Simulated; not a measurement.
YCuTe2 (P3m1) from a database of computed structures was relaxed with 3 functionals in a plane-wave code, cell and atoms free, the symmetry of the start kept (meshes: PBE 6×6×4, r2SCAN 6×6×4, PBEsol 6×6×4). Calculated for a static, non-magnetic cell.

The PBEsol result:
```
Y Cu Te
1.0
     4.29180    0.00000    0.00000
    -2.14590    3.71681    0.00000
     0.00000    0.00000    6.77255
Y Cu Te
1 1 2
Direct
  0.00000 0.00000 0.99308
  0.33333 0.66667 0.36038
  0.33333 0.66667 0.74244
  0.66667 0.33333 0.27009
```

Space group P3m1 (No. 156), trigonal; conventional cell a = 4.292 Å, c = 6.773 Å, 27.01 Å³ an atom. Around Y lie 6 Te at 3.00–3.11 Å; around Cu lie 4 Te at 2.55–2.59 Å; around Te lie 1 Cu at 2.59 Å and 3 Y at 3.00 Å; around Te lie 3 Cu at 2.55 Å and 3 Y at 3.11 Å.

Question: Order the functionals by the relaxed volume, smallest first.
A. PBEsol
B. PBE
C. r2SCAN

Answer: A (27.01 Å³/atom), C (28.22 Å³/atom), B (28.53 Å³/atom).

Question: What lattice does PBE give?

Answer: a = 4.367 Å, c = 6.911 Å; the volume differs by +5.6 % from PBEsol's. Y is surrounded by 6 Te at 3.04–3.16 Å; Cu is surrounded by 4 Te at 2.61–2.64 Å; Te is surrounded by 1 Cu at 2.64 Å and 3 Y at 3.04 Å (further sites aren't listed).

Question: How does the cell change with r2SCAN?

Answer: a = 4.348 Å, c = 6.895 Å; the volume differs by +4.5 % from PBEsol's. Around Y lie 6 Te at 3.03–3.15 Å; around Cu lie 4 Te at 2.60–2.61 Å; around Te lie 1 Cu at 2.61 Å and 3 Y at 3.03 Å (further sites aren't listed).

Question: Held at the r2SCAN cell, what mean stress does PBE find, and does its sign point to its own minimum?

Answer: Yes. PBE +0.58 GPa, and its relaxed volume is +1.1 % from r2SCAN's. Compression counts positive, so a positive stress asks for a larger cell.

Wall time of the runs with 4 atoms in the input: PBE relaxation, 24 s; PBE band structure, 27 s; PBEsol relaxation, 29 s; r2SCAN relaxation, 60 s. They ran on 2 threads of Arm Neoverse V2. Launch command: `dft run input.yaml --threads 2 --pin off --max-ram 2211MiB --backend cpu --events-out ev --progress --plain --runs-dir out`. The times give a sense of scale, and aren't a controlled comparison. The hosts were shared, so the times are rough. The program was a development build.
